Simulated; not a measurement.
Pa:

```xyz
1
Lattice="-1.9625 1.9625 1.6190 1.9625 -1.9625 1.6190 1.9625 1.9625 -1.6190" Properties=species:S:1:pos:R:3 pbc="T T T"
Pa    0.0000    0.0000    0.0000
```

Base run:

| Property | Result |
| --- | --- |
| Program | unnamed code |
| Functional | PBEsol |
| Potentials or basis | all-electron LAPW, non-relativistic |
| Cutoff | 205 eV |
| Density cutoff | 821 eV |
| Basis error allowed | 0.001 eV/atom |
| k mesh | 11 × 11 × 11 |
| Occupations | fermi-dirac, width 0.05 eV |
| Spin | no spin polarisation |

Its results: pressure -23.8 GPa.

**Question.** The run is repeated on the same cell with these changes: potentials or basis from all-electron LAPW, non-relativistic to all-electron LAPW, scalar-relativistic. What comes out?

**Answer.** Pressure -6.0 GPa.

Caveats: an open f shell can end in a state above the lowest; relativity is left out, which matters for the heavier elements (some runs).

Not every run made on this cell is shown here.

Run times: of two timed runs behind this (PBEsol band structure), the shorter took 11 s of wall time and the longer 13 s, on 2 threads of AMD EPYC 7R43 (Zen 3) or Intel Xeon Platinum 8375C (Ice Lake). The hosts were shared, and the program was a development build.
